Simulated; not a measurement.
Compressing CsBrF₆: a fit and a missing row

CsBrF₆, R-3, a = 7.592 Å, c = 7.698 Å. The structure is a COD entry; whether it is the stable form wasn't checked. The program: LDA, PAW, 420 eV, Γ-centred 6×6×6 mesh on 8 atoms, Gaussian smearing 0.02 eV; no spin polarisation. Shape and atoms are relaxed at each volume; pressure is positive in compression.

```
V (Å³/atom) P (GPa)
     14.089        ?
     14.569     2.78
     15.050     1.61
     15.530     0.67
     16.010    -0.02
     16.491    -0.56
     16.971    -0.97
     17.611    -1.34
```

Problem. Take V0 = 16.010 Å³/atom, count pressures from its P0 = -0.02 GPa, fit the third-order Birch–Murnaghan form to the other rows, and predict the missing pressure.

Solution. With the Eulerian strain f = ½[(V0/V)^(2/3) − 1] and y = (P − P0)/[3f(1 + 2f)^(5/2)], the form is the line y = B0 + 1.5 B0 (B0′ − 4) f. Rows (f, y): 0.03245, 24.58; 0.02104, 23.30; 0.01025, 21.33; -0.00977, 19.36; -0.01906, 18.31; -0.03078, 16.76. Means f = 0.0006883, y = 20.607; Σ(Δf)² = 0.003004, ΣΔfΔy = 0.3674; the slope is their ratio. y = 20.52 + 122.3 f GPa, so B0 = 20.5 GPa and B0′ = 4 + 2 × (122.3)/(3 × 20.52) = 7.97. At V = 14.089, f = 0.04447, y = 25.959 and P = 4.27 GPa. The run gave 4.27 GPa, the same to the digits shown.

Wall times with 8 atoms in the input, where recorded: LDA cell relaxation, 6.9 s; LDA fixed-volume relaxation (7 runs), 14 to 43 s each. They ran on 2 threads of Arm Neoverse V1 or virtual AMD Turin (Zen 5). Each time covers all that its run computed. The hosts were shared with other jobs. The program was a development build.
